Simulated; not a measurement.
Crystal: VO2.

```
V O
1.0
     2.93298    0.00000    0.00000
     1.13605    7.27144    0.00000
     1.28528   -0.00142    7.30289
V O
4 8
Direct
  0.33290 0.81887 0.48142
  0.82639 0.51852 0.81947
  0.17361 0.48148 0.18053
  0.66710 0.18113 0.51858
  0.21481 0.63417 0.94617
  0.82400 0.94611 0.36633
  0.78519 0.36583 0.05383
  0.17600 0.05389 0.63367
  0.13002 0.29622 0.38050
  0.51860 0.62102 0.29371
  0.48140 0.37898 0.70629
  0.86998 0.70378 0.61950
```

The cell comes from a database or a generator and needn't be the stable form of this composition.

Base run:

| Item | Value |
| --- | --- |
| Program | unnamed code |
| Functional | PBE |
| Potentials or basis | built-in PAW |
| Cutoff | 420 eV (not typed: the program's choice for these potentials) |
| k mesh | 9 × 4 × 4 |
| Occupations | fermi-dirac, width 0.05 eV |
| Spin | collinear spin, ferromagnetic start |
| Starting moments | [2.0, 2.0, 2.0, 2.0, 0.0, 0.0, 0.0, 0.0, 0.0, 0.0, 0.0, 0.0] μB |

Its results: band gap on the k mesh none (metal or under the smearing width); pressure -7.0 GPa; net moment 4.00 μB per cell; site moments V +0.83, +0.82; O -0.03, -0.08 μB; largest force 0.680 eV/Å.

Q: The run is repeated on the same cell with these changes: functional from PBE to RPBE. What comes out?

A: Band gap on the k mesh none (metal or under the smearing width); pressure -3.0 GPa; net moment 4.00 μB per cell; site moments V +0.84; O -0.04, -0.09 μB; largest force 0.545 eV/Å.

RPBE binds less tightly than PBE, so the same cell stands under more pressure.

Caveats: semilocal functionals often make such compounds metallic where correlation or magnetic order opens a gap, which also shifts bond lengths; the PAW data sets come from PBE, with cores solved anew for the run's functional, which leaves a small shift of forces and pressure (some runs).

Wall-clock times with 12 atoms in the input: PBE band structure, 2.2 min; RPBE band structure, 2.5 min. They ran on 4 threads of Intel Xeon at 2.5 GHz (Skylake/Cascade Lake). Launch command: `dft run input.yaml --threads 4 --pin off --max-ram 11264MiB --backend cpu --events-out ev --progress --plain --runs-dir out`. The times give a sense of scale, and aren't a controlled comparison. The hosts were shared, and the program was a development build.
